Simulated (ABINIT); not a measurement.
TaC:

```
Ta C
1.0
     0.00000    2.22300    2.22300
     2.22300    0.00000    2.22300
     2.22300    2.22300    0.00000
Ta C
1 1
Direct
  0.00000 0.00000 0.00000
  0.50000 0.50000 0.50000
```

Base run:

| Item | Value |
| --- | --- |
| Program | ABINIT 10.8.3 (patched build) |
| Functional | PW91 |
| Potentials or basis | JTH PAW PBE v2.0 |
| Cutoff | 544 eV |
| k mesh | 10 × 10 × 10 |
| Occupations | fermi-dirac, width 0.05 eV |
| Spin | spin-orbit coupling, no magnetisation |

Its results: band gap on the k mesh none (metal or under the smearing width); pressure 6.9 GPa.

Task: After a change of settings the same cell gave: band gap on the k mesh none (metal or under the smearing width); pressure -3.2 GPa. Which change was it?
A. functional from PW91 to BP86; spin from spin-orbit coupling, no magnetisation to no spin polarisation
B. functional from PW91 to WC
C. functional from PW91 to SOGGA
D. functional from PW91 to LDA; potentials or basis from JTH PAW PBE v2.0 to JTH PAW LDA v2.0

Result: C.

SOGGA binds more tightly than PW91, so the same cell stands under less pressure.

Caveats: the PAW data sets were made with another functional, which shifts forces and pressure a little.

Run times: 9 timed runs behind this (inputs of 2 atoms) took 39 s to 3.7 min of wall time each (median 2.5 min), on one thread of Arm Neoverse V1. Among them: BP86 band structure, 39 s; WC band structure with spin-orbit coupling, 3.7 min. Launch command: `abinit run.abi > log 2>&1`. This isn't a like-for-like benchmark. The hosts were shared with other jobs.
